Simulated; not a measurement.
System: FeSe$_{2}$, a cell derived from the structure in space group 58 by a strain and random displacements, 6 atoms in the cell.

Theory: PBE, plane waves, PAW datasets (earlier set, tuned by hand) in a development build.

Cutoff 844 eV; k-mesh 3×3×2 Γ-centred; Fermi–Dirac smearing of 0.15 eV; starting moments Fe1 4, Fe2 4 μB.

```xyz
6
Lattice="0.0022 -0.0139 3.6232 4.7401 -0.0120 0.0030 -0.0144 5.6703 -0.0222" Properties=species:S:1:pos:R:3:forces:R:3 pbc="T T T" pressure_GPa=4.73
Fe    1.8780    3.0687    1.4311   -0.2619    0.2149    0.6591
Fe    4.2051    0.3376    3.2350    0.4695   -1.4980    0.8863
Se    2.8264    5.1347    1.5801    0.5858    0.8437   -1.2224
Se    3.2154    2.3606    3.2629   -0.3372   -0.0888   -0.0711
Se    0.8417    1.0017    1.4130   -0.4289    0.0964    0.2293
Se    0.5152    3.8219    3.3093   -0.0272    0.4318   -0.4812
```

Forces are in eV/Å.

| Quantity | Value |
| --- | --- |
| Largest force | 1.803 eV/Å on Fe2 |
| Smearing term TS | 19.7 meV/atom |
| Net moment | 0.00 μB |
| Valence electrons | 96 |
| Irreducible k-points | 10 |

The stress includes the program's correction for the finite plane-wave basis.

All starting moments vanished in the run, so it ended non-magnetic; a magnetic state may lie lower. The k-mesh is coarse, so these values belong to this mesh and can lie far from the converged ones.
